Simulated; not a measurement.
Input and command of a plane-wave DFT calculation:

```yaml
crystal:
  lattice:
    - [6.0326693261, -2.0525, 0.0]
    - [6.0326693261, 2.0525, 0.0]
    - [-3.9605040429, 0.0, 5.6660371475]
  atoms:
    - { symbol: Al, position: [0.5, 0.5, 0.5] }
    - { symbol: Al, position: [0.155, 0.155, 0.853] }
    - { symbol: Al, position: [0.845, 0.845, 0.147] }
    - { symbol: Al, position: [0.382, 0.382, 0.777] }
    - { symbol: Al, position: [0.618, 0.618, 0.223] }
    - { symbol: Cu, position: [0.0, 0.0, 0.0] }
    - { symbol: Cu, position: [0.256, 0.256, 0.272] }
    - { symbol: Cu, position: [0.744, 0.744, 0.728] }
    - { symbol: Cu, position: [0.109, 0.109, 0.446] }
    - { symbol: Cu, position: [0.891, 0.891, 0.554] }
basis:
  ecutwfc: 420
kpoints:
  mp_grid: { grid: [10, 10, 10] }
hamiltonian:
  xc: pbesol
scf:
  occupations: { method: gaussian, width: 0.1 }
output:
  forces: true
  stress: true
  eigenvalues: true
```

```bash
dft run input.yaml --threads 2 --pin off --max-ram 5120MiB --backend cpu --events-out ev --progress --plain --runs-dir out
```

Processor: AMD EPYC 7R13 Processor (Zen 3), 2 threads, on a host shared with other jobs.

Task: How long does it run, and how much memory does it take?

Result: About 51 s on 2 threads of AMD EPYC 7R13 Processor (Zen 3) (shared host), peak memory 1.8 GiB. It solves 66 bands at 282 k points (the mesh reduced by the symmetry that the task leaves, which can be less than the crystal's) with about 2765 plane waves, in 9 SCF iterations.
